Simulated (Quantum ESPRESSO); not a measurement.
## BaFeO3 under changes of volume

One of the cells (12.993 Å³/atom); the others are scaled copies at fixed shape and fractional positions:

```
Ba Fe O
1.0
     4.02000    0.00000    0.00000
     0.00000    4.02000    0.00000
     0.00000    0.00000    4.02000
Ba Fe O
1 1 3
Direct
  0.00000 0.00000 0.00000
  0.50000 0.50000 0.50000
  0.50000 0.00000 0.50000
  0.00000 0.50000 0.50000
  0.50000 0.50000 0.00000
```

```yaml
Program: Quantum ESPRESSO 7.5
Functional: LDA
Potentials_or_basis: GBRV 1.5 LDA
Cutoff: 762 eV
Density_cutoff: 6095 eV
k_mesh: 7 × 7 × 7
Occupations: fermi-dirac, width 0.05 eV
Spin: collinear spin, ferromagnetic start
Starting_moments: "[0.0, 3.0, 0.0, 0.0, 0.0] μB"
```

| volume (Å³/atom) | energy over the lowest point (meV/atom) | pressure (GPa) | moment (μB per cell) |
| --- | --- | --- | --- |
| 12.213 | 0.00 | -8.9 | 3.79 |
| 12.473 | 16.09 | -11.6 | 3.81 |
| 12.733 | 36.56 | -14.1 | 3.83 |
| 12.993 | 60.75 | -16.2 | 3.85 |
| 13.253 | 88.27 | -18.1 | 3.86 |
| 13.513 | 118.70 | -19.7 | 3.88 |
| 13.773 | ? | ? | ? |

**Question.** What does the run at 13.773 Å³/atom give?

**Answer.** Energy over the lowest point 151.71 meV/atom; pressure -21.2 GPa; moment 3.89 μB per cell.

Worked out: A Birch-Murnaghan fit of order 3 (a polynomial in V^(-2/3)) to the other rows has no minimum within the range. It gives 151.64 meV/atom at 13.773 Å³/atom, against the run's 151.71, and -dE/dV = -21.0 GPa, against -21.2. A straight line through the other rows of the moment, of slope 0.0681 μB per Å³/atom, extrapolates to 3.90 μB, against the run's 3.89.

Energies are extrapolated to zero smearing.

Caveats: a cell with one magnetic atom can't hold antiferromagnetic order, which such compounds often take.

Timing: 7 timed runs behind this (LDA single point; inputs of 5 atoms) needed 48 to 61 s of wall time each (median 56 s), on 2 MPI ranks of Arm Neoverse V2. Launch command: `OMP_NUM_THREADS=1 mpirun -n 2 pw.x -nk 2 -in pw.in > pw.out`. The hosts were shared with other jobs, which can slow a run.
